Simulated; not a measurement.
Input and command of a calculation (plane waves; scalar-relativistic PAW potentials unless the input names others):

```yaml
crystal:
  lattice:
    - [0.0, 2.3109166251, 2.3109166251]
    - [2.3109166251, 0.0, 2.3109166251]
    - [2.3109166251, 2.3109166251, 0.0]
  atoms:
    - { symbol: B, position: [0.0, 0.0, 0.0] }
    - { symbol: As, position: [0.75, 0.75, 0.75] }
basis:
  ecutwfc: 420
kpoints:
  mp_grid: { grid: [10, 10, 10] }
hamiltonian:
  xc: pbe
  pseudopotentials: { kind: nc }
scf:
  occupations: { method: fixed }
  max_iter: 100
output:
  forces: true
  eigenvalues: true
  stress: true
magnetization:
  spin_polarized: true
  spin_orbit: true
```

```bash
dft run input.yaml --threads 1 --pin off --max-ram 3072MiB --backend cpu --events-out ev --progress --plain --runs-dir out
```

Question: What will the program do with this input?

Answer: The program refuses it, because of spin-orbit coupling on scalar files and without noncollinear: true (magnetization: not typed → {"spin_polarized": true, "spin_orbit": true}; hamiltonian.pseudopotentials: not typed → {"kind": "nc"}). Without those keys it is accepted.

Abridged log:
```
Error: 2 input errors — fix all and re-run
  1. inconsistent input (magnetization.spin_orbit, magnetization.noncollinear): true requires noncollinear: true — spin–orbit coupling acts on 2-spinor wavefunctions; set both flags
  2. inconsistent input (magnetization.spin_orbit, hamiltonian.pseudopotentials.kind): true requires a fully-relativistic hamiltonian.pseudopotentials.kind (nc_fr or paw_fr), or kind: all_electron without datasets and paw, which then solves Dirac's equation on LAPW. paw_fr resolves this project's PAW files (source: dft) by j as it reads them
```